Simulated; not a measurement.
BPO4:

```
P O B
1.0
    -2.16600    2.16600    3.32000
     2.16600   -2.16600    3.32000
     2.16600    2.16600   -3.32000
P O B
1 4 1
Direct
  0.00000 0.00000 0.00000
  0.00700 0.60900 0.87800
  0.87100 0.99300 0.60200
  0.73100 0.12900 0.12200
  0.39100 0.26900 0.39800
  0.75000 0.25000 0.50000
```

Base run:

```yaml
Program: an electronic-structure code
Functional: PBE
Potentials_or_basis: built-in PAW
Cutoff: "420 eV (not typed: the program's choice for these potentials)"
k_mesh: 9 × 9 × 9
Occupations: fermi-dirac, width 0.05 eV
Spin: no spin polarisation
```

Its results: band gap on the k mesh 7.50 eV, indirect (least direct gap 7.72 eV); pressure 8.2 GPa; largest force 1.333 eV/Å.

Task: The run is repeated on the same cell with these changes: functional from PBE to PBEsol. What comes out?

Result: Band gap on the k mesh 7.39 eV, indirect (least direct gap 7.61 eV); pressure 4.4 GPa; largest force 1.314 eV/Å.

PBEsol binds more tightly than PBE, so the same cell stands under less pressure.

Caveats: forces of over 1 eV/Å show positions far from the minimum, so gaps and moduli don't describe the material at rest; the PAW data sets come from PBE, with cores solved anew for the run's functional, which leaves a small shift of forces and pressure (some runs).

Wall-clock times with 6 atoms in the input: PBEsol band structure, 36 s; PBE band structure, 38 s. They ran on 2 threads of Intel Xeon at 2.5 GHz (Skylake/Cascade Lake). The times give a sense of scale, and aren't a controlled comparison. The hosts were shared, and the program was a development build.
